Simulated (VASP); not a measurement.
BaSrO2, 4 atoms in the cell. It takes space group R-3m (No. 166, trigonal). Conventional cell: a = 3.821 Å, b = 3.821 Å, c = 18.771 Å, α = 90.00°, β = 90.00°, γ = 120.00°. Around Ba (site symmetry -3m) lie 6 O at 2.77 Å. Sr (site symmetry -3m) has 6 O at 2.65 Å as nearest neighbours. O (site symmetry 3m) has 3 Sr at 2.65 Å and 3 Ba at 2.77 Å as nearest neighbours. The cell comes from a database or a generator and needn't be the stable form of this composition.

```yaml
Program: VASP 6.6.1
Task: single point
Functional: PBEsol
Potentials_or_basis: VASP PAW PBE potentials, release 64 (Ba_sv, Sr_sv, O)
Cutoff: 520 eV
k_mesh: 8 × 8 × 8
Occupations: gaussian, width 0.02 eV
Spin: no spin polarisation
Further_INCAR_settings: ALGO = Fast; EDIFF = 1.00e-06
```

Potentials or basis: VASP PAW PBE potentials, release 64 (Ba_sv, Sr_sv, O).

Launch:

```sh
$ python run.py
```

Hardware: 1 thread of Intel(R) Xeon(R) 6975P-C (Granite Rapids), with other jobs on the host.

Task: How long does it take, and how much memory?

Result: It took 4.7 min on 1 thread of Intel(R) Xeon(R) 6975P-C (Granite Rapids), on a shared host, peak memory 0.42 GiB. Counts: scf iterations 21, k points 65.
